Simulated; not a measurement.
NMR crystallography of Ca₂HN: given against relaxed positions

Start: a structure deposited in the COD (the entry's cell lengths or inner coordinates differ somewhat from later room-temperature determinations).

```cif
data_Ca2HN
_symmetry_space_group_name_H-M 'Fd-3m:1'
_symmetry_Int_Tables_number 227
_cell_length_a 10.1300
_cell_length_b 10.1300
_cell_length_c 10.1300
_cell_angle_alpha 90.000
_cell_angle_beta 90.000
_cell_angle_gamma 90.000
loop_
_atom_site_label
_atom_site_type_symbol
_atom_site_symmetry_multiplicity
_atom_site_Wyckoff_symbol
_atom_site_fract_x
_atom_site_fract_y
_atom_site_fract_z
Ca Ca 32 e 0.8750 0.8750 0.3750
H H 16 c 0.6250 0.6250 0.1250
N N 16 d 0.1250 0.1250 0.6250
```

One atom of each set is listed; the run and its k-mesh use a cell of 16 atoms with edges of 7.16, 7.16, 7.16 Å.

All values are calculated (DFT, PBE, plane waves and PAW (field gradients read without the response of the frozen cores, which leaves them typically 4 to 6 % off), scalar-relativistic, 420 eV cutoff, Γ-centred 5×5×5 k-points, Fermi–Dirac smearing 0.05 eV), not measured.

The largest force at the start is 2.8 eV/Å. Relaxing the ions at fixed cell moves them by 0.214 Å at most (atom 6, Ca) and 0.152 Å rms.

```csv
site,moved (Å),first shell before,first shell after,V_zz before (10²¹ V/m²),η before
Ca,0.214,"3 N at 2.53 Å, 3 H at 2.53 Å",3 N at 2.42 Å; also 3 H at 2.66 Å,1.74,0.00
H,0.000,6 Ca at 2.53 Å,6 Ca at 2.66 Å,0.032,0.00
N,0.000,6 Ca at 2.53 Å,6 Ca at 2.42 Å,-2.54,0.00
```

Question: What are V_zz and η after the relaxation?

Answer: 

```json
{"site": "Ca", "V_zz after": "2.74", "η after": "0.00", "change of V_zz": "+1.00"}
{"site": "H", "V_zz after": "-0.010", "η after": "0.00", "change of V_zz": "-0.04"}
{"site": "N", "V_zz after": "-0.97", "η after": "0.00", "change of V_zz": "+1.57"}
```

The largest change of V_zz is on N, from -2.54 to -0.97. In per cent, |V_zz| changes by +58 on Ca, -62 on N (all sites that start above 0.5).

Before: With a gap of 0.3 eV under a smearing of 0.05 eV the band edges are partly filled, so small gradients can hang on the smearing and the k-mesh.

Timing: of two timed runs behind this (inputs of 16 atoms), the shorter needed 8.8 s of wall time and the longer 27 s, on one thread of Intel Xeon Platinum 8488C (Sapphire Rapids). Launch command: `dft run input.yaml --threads 1 --pin off --max-ram 3072MiB --backend cpu --events-out ev --progress --plain --runs-dir out`. The hosts were shared, so the times are rough. The program was a development build.
